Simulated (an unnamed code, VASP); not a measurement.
# Li28F27 (start site: Li_i (8-fold void)) in two plane-wave programs

Aim: how closely do two programs agree when they are given the same cell, functional and k mesh? Of the first pair: The structure shown is the start of the unnamed-code relaxation below; VASP solves that cell, so the two are compared at the walk's first step.

Method: plane waves, with VASP 6.6.1 beside it; HSE06, in the unnamed code.

## 1. The structure

The cell holds 55 atoms: 28 Li and 27 F. Its edges and angles: a = 8.499 Å, b = 8.499 Å, c = 8.499 Å, α = 60.0°, β = 60.0°, γ = 60.0°. It derives from LiF (LiF (Fm-3m)). Nearest the centre at fractional (0.083, 0.750, 0.750): Li28 at 0.64 Å, F55 at 1.73 Å, F34 at 1.74 Å, F36 at 1.74 Å, F37 at 1.84 Å, Li7 at 1.89 Å, Li3 at 1.89 Å, Li18 at 1.90 Å. The cell carries charge −1.

Structure file:

```xyz
55
Lattice="0.0000 6.0099 6.0099 6.0099 0.0000 6.0099 6.0099 6.0099 0.0000" Properties=species:S:1:pos:R:3 pbc="T T T"
Li    0.0341    0.0292    0.0301
Li    8.0265    2.0816    5.9734
Li    4.1291    9.9935    6.1382
Li    8.0264    5.9721    2.0825
Li    4.0007    2.0131    2.0140
Li    5.9140    4.0683    1.9140
Li    4.1291    6.1373    9.9943
Li    5.9141    1.9132    4.0690
Li    7.4076    9.4185    9.4192
Li    0.0210    2.0302    2.0311
Li    2.0185    4.0276    2.0739
Li    4.0295    6.0377    2.0422
Li    2.0185    2.0731    4.0285
Li    3.9681    4.0235    4.0243
Li    6.0802    5.9697    4.0261
Li    4.0295    2.0414    6.0387
Li    6.0803    4.0251    5.9706
Li    7.9824    6.1379    6.1386
Li    0.0628    4.0274    4.0282
Li    2.0145    5.9789    4.0247
Li    9.9724    8.0884   10.0359
Li    2.0146    4.0237    5.9798
Li    4.0114    6.0211    6.0220
Li    6.0137    8.0224    6.0095
Li    9.9722   10.0351    8.0894
Li    6.0137    6.0086    8.0232
Li    8.0685    7.9225    7.9235
Li    8.6420    4.6437    4.6446
F     2.0146    2.0277    2.0286
F     4.0129    4.0263    2.0298
F     6.0165    6.0525    2.0162
F     4.0130    2.0288    4.0271
F     5.7378    3.8511    3.8518
F     8.2008    6.3128    4.1978
F     6.0166    2.0152    6.0534
F     8.2009    4.1965    6.3135
F    10.0743    6.0709    6.0719
F     2.0164    4.0256    4.0265
F     4.0146    6.0238    4.0286
F     6.0281    8.0368    4.0240
F     4.0147    4.0277    6.0246
F     5.9989    6.0359    6.0369
F     8.0259    8.0387    6.0228
F     6.0281    4.0231    8.0377
F     8.0259    6.0218    8.0395
F    10.0524    8.0255    8.0264
F     2.0188    6.0240    6.0249
F     4.0263    8.0091    6.0359
F     6.0303   10.0356    6.0223
F     4.0262    6.0349    8.0100
F     5.9802    7.9881    7.9890
F     7.8580    9.8629    7.7514
F     6.0303    6.0213   10.0364
F     7.8580    7.7506    9.8638
F    10.3095   10.2033   10.2042
```

## 2. The unnamed code: relaxation, HSE06

The unnamed code runs on its PAW soft_1 files.

The two programs are compared at the cell with which this relaxation starts, whose forces are those of its first step.

File input.yaml:

```yaml
crystal:
  checkpoint: "../qm1.relax.run"
  host: checkpoint
total_charge: -1
basis:
  ecutwfc: 420
  xc_grid: 2
hamiltonian:
  xc: hse06
  pseudopotentials: { kind: paw, paw: { folder: soft_1 } }
kpoints:
  mp_grid: { grid: [1, 1, 1] }
scf:
  occupations: { method: fixed }
  max_iter: 60
output:
  forces: true
  charged_corrections:
    epsilon: 2.09
    static_epsilon: 9.46
    defect_position: [0.083333, 0.75, 0.75]
relax:
  f_tol: 0.03
  max_steps: 40
  escape_saddle: false
checkpoint:
  read: "../qm1.relax.run"
  write: "../qm1.hrelax.run"
  compress: false
  write_wavefunctions: true
  write_every: 100000
```

Started as:

```
$ dft run input.yaml --threads 4 --pin off --max-ram 14131MiB --backend cpu --events-out ev --progress --plain --runs-dir out
```

Numbers of over 12 decimals in the logs are rounded to 6 here.

Log:

```text
Warning: checkpoint.read: hamiltonian.xc differs: saved pbesol, current hse06; the SCF iterates under this deck's functional from the saved state
crystal.checkpoint: the structure is that of <dir>, a `relax` run, at its step 17: its result, under pbesol at a charge of -1 e; 55 atoms read, 0 with a starting moment; this deck's functional is hse06; crystal.structure_sha256 for this input is
exact exchange: scf.exx.singularity resolves to wigner_seitz, which cuts the screened interaction at the faces of the exchange supercell's Wigner-Seitz cell, so that each pair interacts once, at the shortest of its separations (the periodic images that this leaves out come, for a point-like exchange hole, to about 0.064 eV on a filled level). The cut falls within the interaction's reach, and what an exchange supercel [...]
Engine: dft, aarch64-unknown-linux-gnu
Pseudopotentials: kind: paw
Pseudopotential: Li, paw, valence charge 3, recommended cutoff 420 eV (normal), soft_1/Li.paw
Pseudopotential: F, paw, valence charge 7, recommended cutoff 420 eV (normal), soft_1/F.paw
Functional definition: HSE06
  parameter a = 0.25
  parameter omega = 0.11/bohr
  exchange = pbe_x - a*pbe_x_sr(omega) + a*exact_x_sr(omega)
  correlation = pbe_c
davidson cushion auto → on  (no smearing: the cushion is to keep the highest requested band from converging to the state above it; pin scf.eigensolver.cushion to override)
Crystal: 55 atoms, lattice volume = 434.138 Å³
Basis set: ecut = 420 eV, 8441 PW (Γ), exchange–correlation on 120×120×120 points (8 copies of the dense FFT grid, shifted against one another)
Bands: 192, of which v1, the nominal top of the filled ones, is band 137 counted from 1 (136 counted from 0)
Symmetry: 1 space group operations
Space group: P1 (ITA 1), of the structure as read, at distance tolerance 7.6e-5 Å
k-points: 1
Non-local potential: Li, projectors of the file, l = 0: 3, l = 1: 2, l = 2: 1
Non-local potential: F, projectors of the file, l = 0: 2, l = 1: 2, l = 2: 1
PAW form: soft (Blöchl's): semilocal exchange-correlation on the pseudo side does not see the compensation charge
PAW frozen core: F, regenerated for the run's functional, and the local potential with it (the file was generated under x = pbe(κ = 0.804, μ = 0.219515), c = pbe(β = 0.066725))
PAW one-centre angular grid: Li, 110 points (default); XC on 160 Gauss nodes
PAW one-centre angular grid: F, 110 points (default); XC on 64 Gauss nodes
Initial density: read from a saved state, or passed on in memory by an earlier SCF of this step, an earlier step, the calling program or the single point that the run made first
Initial wavefunctions: pseudopotential atomic-orbital guess
Functional: x = pbe(κ = 0.804, μ = 0.219515), c = pbe(β = 0.066725), warm-up for x = pbe(κ = 0.804, μ = 0.219515) + 0.25 (exact − pbe) at short range (hse, ω = 0.207870 Å⁻¹), c = pbe(β = 0.066725); HSE06 as pw.x's `hse` composes it (authors' and Libxc's form: `xc: wpbeh`)
iter 1 solved again at ethr=2.20e-4 eV; its pass at ethr=1.00e-1 eV (dr2=6.02e-1 eV) is discarded
SCF iter   1: F=—  HF=-27625.989347 eV  |F-HF|=—  |Δ(HF+E_count)|=         —  Δρ=1.53e-2  dr2=6.16e-1  ethr=2.20e-4  ⟨swp⟩=8.0  Hψ=1266  notcnv=0
preconditioner: auto → none  [insulator: Δε(μ)=1.379 eV  Ē_g=15.772 eV  n_scr=112 (ndim 8)  ℏωp=22.8 eV  f_vac=0.000]
SCF iter   2: F=—  HF=-27625.809940 eV  |F-HF|=—  |Δ(HF+E_count)|=   1.79e-1  Δρ=6.06e-3  dr2=8.16e-2  ethr=2.20e-4  ⟨swp⟩=3.0  Hψ=562  notcnv=0
iter 3 solved again at ethr=4.40e-7 eV; its pass at ethr=2.98e-5 eV (dr2=1.21e-3 eV) is discarded
SCF iter   3: F=—  HF=-27625.781347 eV  |F-HF|=—  |Δ(HF+E_count)|=   2.86e-2  Δρ=7.52e-4  dr2=1.24e-3  ethr=4.40e-7  ⟨swp⟩=3.0  Hψ=1018  notcnv=0
SCF iter   4: F=—  HF=-27625.780294 eV  |F-HF|=—  |Δ(HF+E_count)|=   1.05e-3  Δρ=3.21e-4  dr2=8.57e-4  ethr=4.40e-7  ⟨swp⟩=4.0  Hψ=562  notcnv=0
SCF iter   5: F=—  HF=-27625.780829 eV  |F-HF|=—  |Δ(HF+E_count)|=   5.35e-4  Δρ=6.78e-5  dr2=1.21e-5  ethr=3.13e-7  ⟨swp⟩=4.0  Hψ=485  notcnv=0
[...]
atom  26  F     -0.00238070    -0.00479450    -0.00315853
  atom  27  Li    -0.00988690     0.00228472     0.00235034
  atom  28  F     -0.00473518    -0.01225512    -0.01233132
  atom  29  Li     0.00046192    -0.00021520    -0.00019765
  atom  30  F      0.00056256    -0.00426403     0.00423491
  atom  31  Li    -0.00228957    -0.00061094    -0.00178529
  atom  32  F      0.00320099     0.00496406     0.00267961
  atom  33  Li     0.00046872    -0.00021476    -0.00032800
  atom  34  F      0.00053400     0.00421051    -0.00413686
  atom  35  Li     0.00011741     0.00498632     0.00534839
  atom  36  F      0.00518300     0.01221211     0.01223073
  atom  37  Li     0.00976759    -0.00272238    -0.00268234
  atom  38  F     -0.00448806    -0.00296867    -0.00289537
  atom  39  Li     0.00229322    -0.01007275     0.00225984
  atom  40  F     -0.01203216    -0.00501777    -0.01224537
  atom  41  Li    -0.00128695     0.00093583    -0.00015737
  atom  42  F     -0.00457164    -0.00002638     0.00477593
  atom  43  Li     0.00218603     0.00236456    -0.01005615
  atom  44  F     -0.01202366    -0.01222131    -0.00499998
  atom  45  Li    -0.00833960    -0.00819924    -0.00820422
  atom  46  F     -0.01137967    -0.01176851    -0.01180075
  atom  47  Li     0.00185440     0.00214984     0.00054910
  atom  48  F     -0.00543428    -0.00424144     0.01748250
  atom  49  Li    -0.00114978    -0.00024431     0.00083645
  atom  50  F     -0.00464009     0.00490135     0.00001234
  atom  51  Li     0.00186128     0.00059607     0.00217061
  atom  52  F     -0.00540080     0.01740850    -0.00423555
  atom  53  Li     0.00058619    -0.00515607    -0.00526848
  atom  54  F     -0.01735130     0.00560257     0.00556632
  atom  55  Li    -0.01465533    -0.01609006    -0.01619724
  max |Σ_I F_I| component: 2.62e-4 eV/Å
--- Charged-cell corrections in eV (Makov–Payne, q = -1.000 e, ε = 9.460) ---
  F (periodic)     = -27624.512853  (uncorrected; the corrections below are reported, never added to it)
  E_corr1          = +0.290309  (monopole, q²α_M/2εL)
  F Makov-Payne    = -27624.222543  (F + E_corr1; no measured alignment; for a localised charge, not one spread in a band: unchecked)
  no potential alignment in this run, which stands beside a crystal: run the host's input off dft write-host-input, and read the two finished runs by dft place-levels (neither reads a slab, a wire or a sheet, whose cell leaves a vacuum)
--- Band table (eV) ---
  k-point 0: bands = [... 133 lower, -0.3861, -0.3853, -0.2850, 9.1395, 11.3813, 11.7451, 11.7452, 12.4959, ... 33 higher]
  guard bands above this table: 18 of the run's 192 bands. The solve was not asked for them (output.publish_guard_bands: true or output.eigenvalues: true publishes all)
--- Relaxed structure (3 steps of the walk, 3 accepted, 0 SCFs on fresh bases) ---
  F+E_penalty+E_count = -27624.51285270 eV   max|allowed force component| = 1.817e-2 eV/Å
  atoms:
    - { symbol: Li, position: [0.00220288, 0.00327178, 0.00312351] }
    - { symbol: F, position: [0.169936, 0.167595, 0.167442] }
    - { symbol: Li, position: [0.00238526, -0.010699, 0.346236] }
    - { symbol: F, position: [0.169613, 0.167794, 0.500261] }
    - { symbol: Li, position: [-0.00103775, 0.022669, 0.664605] }
    - { symbol: F, position: [0.170616, 0.165583, 0.836239] }
    - { symbol: Li, position: [0.00236179, 0.346392, -0.010860] }
    - { symbol: F, position: [0.169602, 0.500412, 0.167651] }
    - { symbol: Li, position: [0.00209301, 0.332515, 0.332360] }
    - { symbol: F, position: [0.162595, 0.476430, 0.476287] }
    - { symbol: Li, position: [0.00531066, 0.312962, 0.670876] }
    - { symbol: F, position: [0.193120, 0.507225, 0.859284] }
    - { symbol: Li, position: [-0.00104134, 0.664750, 0.022522] }
    - { symbol: F, position: [0.170618, 0.836384, 0.165436] }
    - { symbol: Li, position: [0.0053002, 0.671024, 0.312822] }
    - { symbol: F, position: [0.193095, 0.859447, 0.507055] }
    - { symbol: Li, position: [-0.049560, 0.615817, 0.615686] }
    - { symbol: F, position: [0.173231, 0.839296, 0.839139] }
    - { symbol: Li, position: [0.336160, 0.0018275, 0.00167432] }
    - { symbol: F, position: [0.502153, 0.167825, 0.167676] }
    - { symbol: Li, position: [0.339643, 0.00536316, 0.330843] }
    - { symbol: F, position: [0.502343, 0.168109, 0.499896] }
    - { symbol: Li, position: [0.337400, 0.0032095, 0.667723] }
    - { symbol: F, position: [0.501827, 0.167614, 0.835471] }
    - { symbol: Li, position: [0.339641, 0.330991, 0.00521574] }
    - { symbol: F, position: [0.502340, 0.500042, 0.167962] }
    - { symbol: Li, position: [0.339001, 0.330267, 0.330123] }
    - { symbol: F, position: [0.504476, 0.499274, 0.499120] }
    - { symbol: Li, position: [0.323500, 0.346445, 0.667546] }
    - { symbol: F, position: [0.502143, 0.500330, 0.835132] }
    - { symbol: Li, position: [0.337405, 0.667872, 0.00306456] }
    - { symbol: F, position: [0.501827, 0.835622, 0.167464] }
    - { symbol: Li, position: [0.323514, 0.667699, 0.346281] }
    - { symbol: F, position: [0.502134, 0.835276, 0.500187] }
    - { symbol: Li, position: [0.357046, 0.664546, 0.664414] }
    - { symbol: F, position: [0.500066, 0.836278, 0.836130] }
    - { symbol: Li, position: [0.665322, 0.0052844, 0.0051361] }
    - { symbol: F, position: [0.834338, 0.168089, 0.167944] }
    - { symbol: Li, position: [0.664667, 0.00465746, 0.330223] }
    - { symbol: F, position: [0.833648, 0.169923, 0.499236] }
    - { symbol: Li, position: [0.680499, -0.010546, 0.667605] }
    - { symbol: F, position: [0.834598, 0.167819, 0.835223] }
    - { symbol: Li, position: [0.664654, 0.330375, 0.00451195] }
    - { symbol: F, position: [0.833645, 0.499386, 0.169772] }
    - { symbol: Li, position: [0.668175, 0.333810, 0.333661] }
    - { symbol: F, position: [0.830626, 0.496534, 0.496383] }
    - { symbol: Li, position: [0.666708, 0.332476, 0.667620] }
    - { symbol: F, position: [0.810696, 0.477030, 0.828554] }
    - { symbol: Li, position: [0.680520, 0.667752, -0.010715] }
    - { symbol: F, position: [0.834591, 0.835374, 0.167672] }
    - { symbol: Li, position: [0.666703, 0.667769, 0.332326] }
    - { symbol: F, position: [0.810701, 0.828694, 0.476890] }
    - { symbol: Li, position: [0.647244, 0.670973, 0.670819] }
    - { symbol: F, position: [0.841028, 0.858855, 0.858697] }
    - { symbol: Li, position: [0.054258, 0.719616, 0.719462] }
```

It took 80 s on 4 threads of Arm Neoverse V1, shared host; peak memory 0.95 GiB.

## 3. VASP: single point, HSE06, start cell, pair 1

The same cell, functional and mesh now go to VASP, with its own data sets.

Lines of VASP's logs that name or quote its potential files are left out.

The run reads the wave functions of an earlier VASP run, which isn't shown here.

File INCAR:

```
SYSTEM = Li28F27
PREC = Accurate
ENCUT = 650
EDIFF = 1E-06
NELM = 100
ISMEAR = 0
SIGMA = 0.01
LREAL = Auto
ALGO = Normal
LHFCALC = .TRUE.
AEXX = 0.25
GGA = PE
HFSCREEN = 0.208
LASPH = .TRUE.
NELECT = 274
NBANDS = 175
PRECFOCK = Fast
LORBIT = 11
LWAVE = .FALSE.
LCHARG = .FALSE.
ISIF = 2
```

File POSCAR:

```
Li28F27
1.0
    0.0000000000      6.0098815534      6.0098815534
    6.0098815534      0.0000000000      6.0098815534
    6.0098815534      6.0098815534      0.0000000000
Li F
28 27
Direct
    0.0020909730      0.0029142837      0.0027620345
    0.0023713446      0.9915528285      0.3439912221
    0.9985672763      0.0227802327      0.6642712447
    0.0023491312      0.3441635216      0.9913647217
    0.0021967155      0.3329185413      0.3327664584
    0.0056788973      0.3128002579      0.6712489197
    0.9985683578      0.6644144256      0.0226315608
    0.0056653363      0.6713867760      0.3126723852
    0.9509367202      0.6163488360      0.6162291997
    0.3361463087      0.0018210841      0.0016686685
    0.3396944652      0.0053932011      0.3304743167
    0.3369815997      0.0028312538      0.6676426922
    0.3397006217      0.3306202431      0.0052442797
    0.3394170055      0.3301983546      0.3300697331
    0.3257571689      0.3441478807      0.6675510930
    0.3369869243      0.6678007652      0.0026839963
    0.3257528426      0.6677111628      0.3439986265
    0.3572548778      0.6641682477      0.6640404581
    0.6649738376      0.0052941143      0.0051541781
    0.6646655952      0.0050094997      0.3301876222
    0.6782083746      0.9916986717      0.6676417770
    0.6646388892      0.3303497718      0.0048674836
    0.6682104238      0.3338116537      0.3336575741
    0.6670885215      0.3328541473      0.6677767214
    0.6782379925      0.6677798829      0.9915279528
    0.6670846945      0.6679239789      0.3327052259
    0.6470652484      0.6713515839      0.6711841929
    0.0537700281      0.7190588469      0.7189032698
    0.1698561762      0.1676822565      0.1675316711
    0.1699861288      0.1677569668      0.4999646787
    0.1707266592      0.1647466745      0.8363600772
    0.1699705711      0.5001133505      0.1676147843
    0.1634929892      0.4774203076      0.4773096565
    0.1921640202      0.5063214596      0.8582332204
    0.1707224162      0.8365110785      0.1646001658
    0.1921064483      0.8584130909      0.5061542350
    0.1720893317      0.8382327431      0.8380633554
    0.5021420927      0.1678295140      0.1676820901
    0.5023255406      0.1680119635      0.4999908856
    0.5018987435      0.1676628717      0.8353622206
    0.5023074038      0.5001411381      0.1678730256
    0.5053228542      0.4991649957      0.4990065900
    0.5021357698      0.5000104367      0.8354436698
    0.5018980779      0.8355076478      0.1675159470
    0.5021245383      0.8355885146      0.4998660911
    0.4991357106      0.8363984307      0.8362495093
    0.8344646156      0.1680363400      0.1678812621
    0.8335189230      0.1708048638      0.4991351283
    0.8342540457      0.1678041391      0.8355900121
    0.8335218349      0.4992852976      0.1706453764
    0.8317038290      0.4976004058      0.4974564762
    0.8116847157      0.4780896220      0.8294259971
    0.8342458924      0.8357390999      0.1676605422
    0.8116994414      0.8295686788      0.4779399518
    0.8401196355      0.8577852083      0.8576351221
```

File KPOINTS:

```
Automatic mesh
0
Gamma
1 1 1
0 0 0
```

PAW data sets: Li_sv and F (PBE family, release 64).

Started as:

```
$ export OMP_NUM_THREADS=3
$ mpirun -np 1 vasp_gam
```

Log:

```text
[banner, memory and clock lines left out]
running    1 mpi-ranks, on    1 nodes
[...]
Offloading initialized ...    1 GPUs detected
[...]
LDA part: xc-table for (Slater+PW92), standard interpolation
 found WAVECAR, reading the header
 POSCAR, INCAR and KPOINTS ok, starting setup
[...]
reading WAVECAR
 the WAVECAR file was read successfully
 initial charge from wavefunction
 entering main loop
       N       E                     dE             d eps       ncg     rms          rms(c)
DAV:   1    -0.296683970731E+03   -0.29668E+03   -0.48856E+00   380   0.867E+00    0.158E+00
DAV:   2    -0.296731776394E+03   -0.47806E-01   -0.52742E-01   492   0.187E+00    0.102E+00
DAV:   3    -0.296714656903E+03    0.17119E-01   -0.40040E-02   468   0.623E-01    0.646E-01
DAV:   4    -0.296710868621E+03    0.37883E-02   -0.67817E-03   484   0.212E-01    0.415E-01
[...]
DAV:   9    -0.296708923182E+03    0.10482E-04   -0.10104E-05   476   0.125E-02    0.284E-02
DAV:  10    -0.296708921408E+03    0.17743E-05   -0.32435E-06   316   0.795E-03    0.172E-02
DAV:  11    -0.296708921747E+03   -0.33975E-06   -0.17277E-06   284   0.602E-03
   1 F= -.29670892E+03 E0= -.29670892E+03  d E =-.105644E-28
```

OUTCAR, selected parts (step 3):

```text
  Total       24.3934264     24.4128775     24.4150482      5.2482008      5.2681527      5.2519955
  in kB       90.0234508     90.0952345     90.1032455     19.3683798     19.4420117     19.3823841
  external PRESSURE =      90.0739769 kB  Pullay stress =       0.0000000 kB

 POSITION                                       TOTAL-FORCE (eV/Angst)
 -----------------------------------------------------------------------------------
      0.03411      0.02917      0.03008        -0.002605     -0.002823     -0.002440
      8.02646      2.08160      5.97337        -0.000680      0.036045     -0.032713
      4.12910      9.99346      6.13818        -0.022459      0.005061     -0.019433
      8.02637      5.97210      2.08250        -0.001528     -0.032272      0.036181
      4.00069      2.01309      2.01400         0.002077     -0.002194     -0.001650
      5.91402      4.06826      1.91402         0.024182     -0.006166      0.020976
      4.12907      6.13729      9.99433        -0.021782     -0.019537      0.005870
      5.91408      1.91317      4.06900         0.023949      0.022267     -0.005994
      7.40765      9.41848      9.41920        -0.027415     -0.021282     -0.020551
      0.02097      2.03023      2.03114        -0.001618     -0.001782     -0.002513
      2.01852      4.02764      2.07394         0.004306      0.005844     -0.019044
      4.02947      6.03767      2.04223        -0.004478     -0.001187     -0.000972
      2.01851      2.07308      4.02855         0.004086     -0.018120      0.005414
      3.96813      4.02354      4.02431         0.020262     -0.007732     -0.007258
[...]
-----------------------------------------------------------------------------------
    total drift:                               -0.004894      0.003679      0.005907

  FREE ENERGIE OF THE ION-ELECTRON SYSTEM (eV)
  ---------------------------------------------------
  free  energy   TOTEN  =      -296.7089217475 eV

  energy  without entropy=     -296.7089217475  energy(sigma->0) =     -296.70892175

[... 3 further parts left out ...]
[key lines of the parts left out:]
E-fermi :   7.2419
```

The run ends at a pressure of 9.01 GPa, with forces up to 0.11 eV/Å.

(Continued in part 2 of 2.)

[Lines on the potential files, build, host, timing and source positions are cut from VASP's logs without a mark.]

[Logs are printed without paths, hosts, clocks, repeated set-up lines and the standing remarks that a program may print on its own settings, such as how far it seeks lower states.]

[Hosts, paths, dates, database ids (printed as entryN), source tags and the programs' standing remarks are cut or masked in the printed files.]

[VASP runs that did not converge can be left out without a line of their own.]
